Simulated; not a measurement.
## FeAs2 (Lollingite): single point with PBE

FeAs2 (Lollingite):

```
CELL_PARAMETERS angstrom
5.30120 0.00000 0.00000
0.00000 5.98580 0.00000
0.00000 0.00000 2.88220
ATOMIC_POSITIONS crystal
As 0.32370 0.86240 0.50000
As 0.67630 0.13760 0.50000
As 0.82370 0.63760 0.00000
As 0.17630 0.36240 0.00000
Fe 0.50000 0.50000 0.50000
Fe 0.00000 0.00000 0.00000
```

```
Program             : unnamed code
Task                : single point
Functional          : PBE
Potentials or basis : built-in PAW
Cutoff              : 420 eV (not typed: the program's choice for these potentials)
k mesh              : 4 × 4 × 8
Occupations         : fermi-dirac, width 0.05 eV
Spin                : collinear spin, ferromagnetic start
Starting moments    : [0.0, 0.0, 0.0, 0.0, 0.75, 0.75] μB
Fixed moment        : 1.5 μB
```

* Pressure: 2.6 GPa
* Largest force: 0.327 eV/Å
* Net moment: 1.50 μB per cell
* Absolute moment: 2.02 μB per cell
* Site moments: As -0.03; Fe +0.85 μB

Forces on the atoms (eV/Å):
```
As  -0.317  0.082  0.000
As   0.317 -0.082  0.000
As  -0.317 -0.082  0.000
As   0.317  0.082  0.000
Fe   0.000  0.000  0.000
Fe   0.000  0.000  0.000
```

Stress tensor (GPa, compression positive):
```
1.65 0.00 0.00
0.00 3.49 0.00
0.00 0.00 2.67
```

Run time: 17 s on 2 threads of Intel(R) Xeon(R) Platinum 8488C (Sapphire Rapids) (shared host), peak memory 0.67 GiB.

Caveat: the total moment is fixed, so each spin has its own Fermi level; only a ferromagnetic start was run, and an antiferromagnetic order may lie lower in energy; the thresholds are loose for stress.
